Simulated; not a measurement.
**La₂Sb (COD cell start) from one functional to the next**

The compound was started in one structure type and brought to zero pressure at each level (plane-wave PAW code unnamed, Gaussian smearing of 0.05 eV, scalar-relativistic unless SOC, spin–orbit coupling, is named).

The start was a cell as deposited in COD.

The cell at PBE (neighbours within 15 % of each site's shortest distance, so a longer bond may be listed from one end only): Symmetry: I4/mmm, No. 139, tetragonal system. The conventional cell has a = 4.660 Å, b = 4.660 Å, c = 18.220 Å, α = 90.00°, β = 90.00°, γ = 90.00°. La (site symmetry mmm) has 4 La at 3.30 Å and 4 Sb at 3.43 Å as nearest neighbours. La (site symmetry 4mm) is surrounded by 5 Sb at 3.34 to 3.38 Å. Sb (site symmetry 4mm) is surrounded by 9 La at 3.34 to 3.43 Å.

```csv
level,cutoff (eV),k-mesh,final group,a (Å),c (Å),V (Å³/atom),gap (eV),B0 (GPa),E_f (eV/atom)
PBE,420,8×8×8,I4/mmm,4.660,18.220,32.98,metal,51,-0.91
r²SCAN,500,8×8×8,I4/mmm,4.655,18.299,33.04,metal,54,-1.07
```

Volumes against PBE: r²SCAN +0.2 %. The formation energy spans 0.16 eV/atom over the functionals (r²SCAN lowest, PBE highest); the spread holds the functional's effect on the elements as well as on the compound.

The heavy elements are treated without spin–orbit coupling. The PAW datasets were made for PBE. E_f is the formation energy from the elements run alike, at 0 K, without zero-point energy; it is good to about 0.01 eV/atom as a calculation.

All runs used the PAW datasets of the set soft_2.

Wall-clock times with 6 atoms in the input, where recorded: r2SCAN fixed-volume relaxation (5 runs), 55 to 94 s each; PBE fixed-volume relaxation (7 runs), 57 s to 1.7 min each; r2SCAN single point, 2.1 min; PBE single point, 2.2 min. They ran on 4 threads of AMD EPYC (Zen 3) or Arm Neoverse V1. The times give a sense of scale, and aren't a controlled comparison. The hosts were shared, so the times are rough. The program was a development build.
